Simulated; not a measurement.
**CsH: relaxation of cell and atoms**

All numbers below come from DFT, PBE, all-electron LAPW, scalar-relativistic.

Command: `dft run input.yaml --threads 1 --pin off --max-ram 2048MiB --backend cpu --events-out ev --progress --plain --runs-dir out` The run took about 5.9 s on 1 thread of a shared machine.

```yaml
crystal:
  lattice:
    - [0.0, 3.1229205146, 3.1229205146]
    - [3.1229205146, 0.0, 3.1229205146]
    - [3.1229205146, 3.1229205146, 0.0]
  atoms:
    - { symbol: Cs, position: [0.0, 0.0, 0.0] }
    - { symbol: H, position: [0.5, 0.5, 0.5] }
kpoints:
  mp_grid: { grid: [7, 7, 7] }
scf:
  occupations: { method: fermi_dirac, width: 0.02 }
hamiltonian:
  xc: pbe
  pseudopotentials: { kind: all_electron, lapw: { basis_error: 0.001 } }
output:
  forces: true
  stress: true
relax:
  f_tol: 0.005
  max_steps: 80
  cell: {}
```

Spin–orbit coupling is left out, though it moves levels of the heavy atoms by tenths of an eV or more.

The geometry is COD entry 9008622, unchecked; take it as a test cell. The listed cell was then made from it by scaling, straining or moving an atom.

Each frame lists the cell vectors (Å), then Cartesian positions (Å); symmetry keeps all forces zero. Free energies count from the first step, -211901.7294 eV.

The walk took 4 evaluations in all; steps that aren't listed are left out.

Step 1: E = 0.0 meV, P = 0.96 GPa

```
cell 0.0000 3.1229 3.1229 3.1229 0.0000 3.1229 3.1229 3.1229 0.0000
Cs    0.0000    0.0000    0.0000
H     3.1229    3.1229    3.1229
```

Step 2: E = -12.2 meV, P = 0.43 GPa

```
cell 0.0000 3.1711 3.1711 3.1711 0.0000 3.1711 3.1711 3.1711 0.0000
Cs    0.0000    0.0000    0.0000
H     3.1711    3.1711    3.1711
```

(1) How does the relaxation end?

## Answers

(1) It converges, with a = 6.424 Å, b = 6.424 Å, c = 6.424 Å, α = 90.00°, β = 90.00°, γ = 90.00° (conventional cell, space group Fm-3m). The last solve (on a basis chosen afresh for the final cell, so its energy is not quite comparable) gives E = -15.8 meV, P = 0.04 GPa:
```
cell 0.0000 3.2122 3.2122 3.2122 0.0000 3.2122 3.2122 3.2122 0.0000
Cs    0.0000    0.0000    0.0000
H     3.2122    3.2122    3.2122
```
